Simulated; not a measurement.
Runs of the program on WN2. It takes space group P-6m2 (No. 187, hexagonal). Conventional cell: a = 2.916 Å, b = 2.916 Å, c = 3.901 Å, α = 90.00°, β = 90.00°, γ = 120.00°. W (site symmetry -6m2) is surrounded by 6 N at 2.09 Å. N (site symmetry 3m) is surrounded by 1 N at 1.42 Å. The cell comes from a database or a generator and needn't be the stable form of this composition.

| level | cutoff (eV) | pressure (GPa) | largest force (eV/Å) |
| --- | --- | --- | --- |
| revPBE | 420 | (b) | - |
| LDA | 420 | -12.9 | 0.09 |
| RPBE | 420 | (a) | 0.01 |
| PBE | 420 | 3.3 | 0.04 |
| BLYP | 420 | 15.0 | 0.11 |
| PBEsol | 420 | (c) | 0.01 |
| r2SCAN | 500 | -2.5 | 0.07 |

Alike in all rows: task band structure; potentials or basis built-in PAW; no spin polarisation; cell as given; k mesh 10 × 10 × 7; smearing fermi-dirac 0.05 eV.

Q: Fill in the values left out.

A: (a) 8.3; (b) 6.9; (c) -6.1.

Caveats: the PAW data sets come from PBE, with cores solved anew for the run's functional, which leaves a small shift of forces and pressure (some runs).

Run times: 7 timed runs behind this (inputs of 3 atoms) needed 3.6 to 6.6 s of wall time each (median 4.1 s), on 2 threads of Intel Xeon at 2.7 GHz. The hosts were shared with other jobs. The program was a development build.
